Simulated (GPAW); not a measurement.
Write an ASE script for GPAW 26.7.0 that does the following.

```yaml
Task: equation of state
Functional: PBE
Potentials_or_basis: GPAW PAW data sets (gpaw-data 1.2.1)
Cutoff: 600 eV
Basis: pw
k_mesh: 7 × 7 × 7
Occupations: fermi-dirac, width 0.05 eV
Spin: no spin polarisation
Maxiter: 150
Eos_scales: "[0.94, 0.96, 0.98, 1.0, 1.02, 1.04, 1.06]"
```

The structure of CsH lies in CsH.xyz:

```xyz
2
Lattice="3.8184085400 0.0000000000 0.0000000000 0.0000000000 3.8184085400 0.0000000000 0.0000000000 0.0000000000 3.8184085400" Properties=species:S:1:pos:R:3 pbc="T T T"
Cs     0.0000000000      0.0000000000      0.0000000000
H      1.9092042700      1.9092042700      1.9092042700
```

The cell comes from a database or a generator and needn't be the stable form of this composition.

These files were run (other wordings do the same):

run.py

```python
from ase.eos import EquationOfState
from ase.io import Trajectory, read
from ase.units import GPa
from gpaw import GPAW, PW

atoms = read('CsH.xyz')

traj = Trajectory('eos.traj', 'w')
volumes, energies = [], []
for x in [0.94, 0.96, 0.98, 1.0, 1.02, 1.04, 1.06]:
    a = atoms.copy()
    a.set_cell(atoms.cell * x**(1 / 3), scale_atoms=True)
    calc = GPAW(mode=PW(600),
                xc='PBE',
                kpts={'size': (7, 7, 7), 'gamma': True},
                occupations={'name': 'fermi-dirac', 'width': 0.05},
                nbands=13,
                convergence={'density': 1e-05, 'energy': 1e-05},
                maxiter=150,
                txt=f'eos-{x:.2f}.txt')
    a.calc = calc
    energies.append(a.get_potential_energy(force_consistent=True))
    volumes.append(a.get_volume())
    p = -a.get_stress()[:3].mean() / GPa
    calc.write(f'eos-{x:.2f}.gpw')
    traj.write(a)
    print(f'{x:.2f} {volumes[-1]:10.4f} A^3 {energies[-1]:14.6f} eV {p:9.3f} GPa', flush=True)

v0, e0, B = EquationOfState(volumes, energies, eos='birchmurnaghan').fit()
print(f'V0 = {v0:.4f} A^3, E0 = {e0:.6f} eV, B0 = {B / GPa:.2f} GPa')
```

Potentials or basis: GPAW PAW data sets (gpaw-data 1.2.1), pw.

Run with:

```bash
$ OMP_NUM_THREADS=1 python run.py
```

Results of the run:

```
Equilibrium volume                      : 28.81 Å³/atom
Bulk modulus                            : 11.7 GPa
Pressure derivative of the bulk modulus : 4.5
```

It took 50 s on 1 thread of Intel(R) Xeon(R) 6975P-C (Granite Rapids), with other jobs on the host, peak memory 0.26 GiB.
